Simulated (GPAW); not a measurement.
Crystal: Ru.

```
CELL_PARAMETERS angstrom
2.70580 0.00000 0.00000
-1.35290 2.34329 0.00000
0.00000 0.00000 4.28190
ATOMIC_POSITIONS crystal
Ru 0.66667 0.33333 0.75000
Ru 0.33333 0.66667 0.25000
```

* Program: GPAW 26.7.0
* Task: relaxation of cell and atoms
* Functional: PBEsol
* Dispersion: D4
* Potentials or basis: PAW data sets generated in the run's folder for this functional
* Cutoff: 600 eV
* Basis: pw
* k mesh: 8 × 8 × 5
* Occupations: fermi-dirac, width 0.05 eV
* Spin: no spin polarisation

At the start: pressure -10.8 GPa; volume 13.57 Å³/atom.

Problem. Where does the relaxation end?

Solution. Over 4 steps the energy falls by 14.3 meV/atom and the volume is 13.14 Å³/atom (-3.2 %); space group P6_3/mmc (No. 194, to 0.05 Å).

The path:
| step | energy change (eV) | largest force (eV/Å) | pressure (GPa) | volume (Å³) |
| --- | --- | --- | --- | --- |
| 1 | 0.0000 | 0.0000 | -10.75 | 27.15 |
| 2 | -0.0243 | 0.0000 | -4.53 | 26.62 |
| 3 | -0.0285 | 0.0000 | 0.22 | 26.26 |
| 4 | -0.0286 | 0.0000 | 0.00 | 26.28 |

Final structure:
```
Ru
1.0
     2.67748    0.00000    0.00000
    -1.33874    2.31876    0.00000
     0.00000    0.00000    4.23252
Ru
2
Direct
  0.66667 0.33333 0.75000
  0.33333 0.66667 0.25000
```

Caveat: the real-space grid changes only in steps as the cell moves; pairwise dispersion overbinds metals, which lowers pressure and volume.

The PBEsol+D4 cell relaxation behind this (2 atoms in its input) took 35 s of wall time on one thread of Intel Xeon 6975P-C (Granite Rapids). The host was shared with other jobs, which can slow a run.
